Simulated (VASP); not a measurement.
HfOs:

```
CELL_PARAMETERS angstrom
3.24347 0.00000 0.00000
0.00000 3.24347 0.00000
0.00000 0.00000 3.24347
ATOMIC_POSITIONS crystal
Hf 0.00000 0.00000 0.00000
Os 0.50000 0.50000 0.50000
```

The cell comes from a database or a generator and needn't be the stable form of this composition.

* Program: VASP 6.6.1
* Task: relaxation of cell and atoms
* Functional: PBE
* Potentials or basis: VASP PAW PBE potentials, release 64 (Hf_pv, Os)
* Cutoff: 600 eV
* k mesh: 6 × 6 × 6
* Occupations: gaussian, width 0.1 eV
* Spin: no spin polarisation

At the start: pressure 3.1 GPa; volume 17.06 Å³/atom.

How do energy, volume and symmetry change on relaxing?

Over 3 steps the energy falls by 2.1 meV/atom and the volume is 17.29 Å³/atom (+1.3 %); space group Pm-3m (No. 221, to 0.05 Å).

The path:
```csv
step,energy change (eV),largest force (eV/Å),pressure (GPa),volume (Å³)
1,0.0000,0.0000,3.07,34.12
2,0.0235,0.0000,-7.23,35.76
3,-0.0042,0.0000,-0.02,34.57
```

Final structure:
```
CELL_PARAMETERS angstrom
3.25776 0.00000 0.00000
0.00000 3.25776 0.00000
0.00000 0.00000 3.25776
ATOMIC_POSITIONS crystal
Hf 0.00000 0.00000 0.00000
Os 0.50000 0.50000 0.50000
```

Run time: the PBE cell relaxation behind this (2 atoms in its input) took 28 s (wall time) on one MPI rank of Intel Xeon Platinum 8488C (Sapphire Rapids). Launch command: `mpirun -np 1 vasp_std > vasp.out`. The host was shared with other jobs, which can slow a run.
